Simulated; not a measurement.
Here is a calculation.

input.yaml

```yaml
crystal:
  lattice:
    - [3.086, 0.0, 0.0]
    - [-1.543, 2.6725543961, 0.0]
    - [0.0, 0.0, 3.306]
  atoms:
    - { symbol: Nb, position: [0.0, 0.0, 0.0] }
    - { symbol: B, position: [0.6666666667, 0.3333333333, 0.5] }
    - { symbol: B, position: [0.3333333333, 0.6666666667, 0.5] }
hamiltonian:
  xc: pbe
  pseudopotentials: { kind: paw }
kpoints:
  mp_grid: { grid: [7, 7, 6] }
scf:
  occupations: { method: fermi_dirac, width: 0.05 }
phonons:
  method: dfpt
```

Potentials or basis: built-in PAW.

The run is started by

```sh
$ dft run input.yaml --threads 2 --pin off --max-ram 5632MiB --backend cpu --events-out ev --progress --plain --runs-dir out
```

Task: Estimate the highest phonon frequency at Γ.

Result: 804 cm⁻¹.

Task: Predict the band gap on the k mesh.

Result: None (metal or under the smearing width).

Phonon frequencies in cm⁻¹ (negative: imaginary):
```csv
q point,frequencies
"(0.000, 0.000, 0.000)",0 0 0 427 427 479 582 804 804
```

The PBE phonon run behind this took 5.3 s on 2 threads of AMD EPYC 7R43 (Zen 3), with a peak memory of 0.4 GiB. The host was shared, and the program was a development build.
